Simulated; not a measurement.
Level of theory: DFT PBE, scalar-relativistic, plane waves, PAW. Settings: cutoff 420 eV, Γ-centred meshes spaced at most about 0.3 Å⁻¹ (2π included), Gaussian smearing. No spin polarisation.

Each guess is relaxed in cell and atoms at zero pressure, on a coarse mesh first where it starts far from rest and then on a converged one. The steps can't lower the symmetry of the start, but it can rise. Energies are static (0 K, no zero-point motion).

This guess for SnCl₂ isn't its lowest structure:

```
Sn Cl
1.0
     4.57007    0.00000    0.00000
     0.00000    4.57007    0.00000
     0.00000    0.00000    4.32319
Sn Cl
1 2
Direct
  0.00000 0.00000 0.00000
  0.50000 0.50000 0.25517
  0.50000 0.50000 0.74483
```

**Question.** What does it relax into?

**Answer.** P4/mmm at 30.1 Å³/atom → P4/mmm at 33.1 Å³/atom. Conventional cell: a = 3.616 Å, c = 7.604 Å. Sn has 8 Cl at 3.03 Å and 4 Sn at 3.62 Å; Cl has 4 Sn at 3.03 Å, 1 Cl at 3.25 Å and 4 Cl at 3.62 Å.

```
Sn Cl
1.0
     3.61567    0.00000    0.00000
     0.00000    3.61567    0.00000
     0.00000    0.00000    7.60362
Sn Cl
1 2
Cartesian
  0.0000 0.0000 0.0000
  1.8078 1.8078 1.6263
  1.8078 1.8078 5.9773
```

**Question.** Compare it with the lowest SnCl₂ structure at this level.

**Answer.** It lies 178 meV/atom above the lowest of the 11 forms computed, a structure that the Crystallography Open Database (COD) lists. Space group Pnma (No. 62), orthorhombic, a = 8.137 Å, b = 4.304 Å, c = 10.508 Å. Sn has 3 Cl at 2.62–2.77 Å, 2 Cl at 3.04 Å and 1 Cl at 3.43 Å; around Cl on its first site lie 1 Sn at 2.62 Å and 2 Sn at 3.04 Å; around Cl on its second site lie 2 Sn at 2.77 Å and 1 Sn at 3.43 Å. That form has 30.7 Å³/atom and a gap of 3.13 eV on its mesh; the guess's end has 2.59 eV. Counting Cl atoms around Sn (those within 1.25 times the shortest such distance or 1.15 times the sum of covalent radii, 1.27 where that leaves under three; a plus sign parts nearer from farther groups; the shortest distance is added where it exceeds 1.18 times the sum of covalent radii), the guess's end has Sn 8 from 3.0 Å and the lowest form has Sn 3+2.

Weakly bound directions are ill-defined at this level, which has no dispersion term (Pnma, P4/mmm), and this can change margins and order among such cells. Kohn–Sham gaps at this level usually fall short of measured ones. Some types were kept out of the candidates beforehand, so the set may lack a known form.
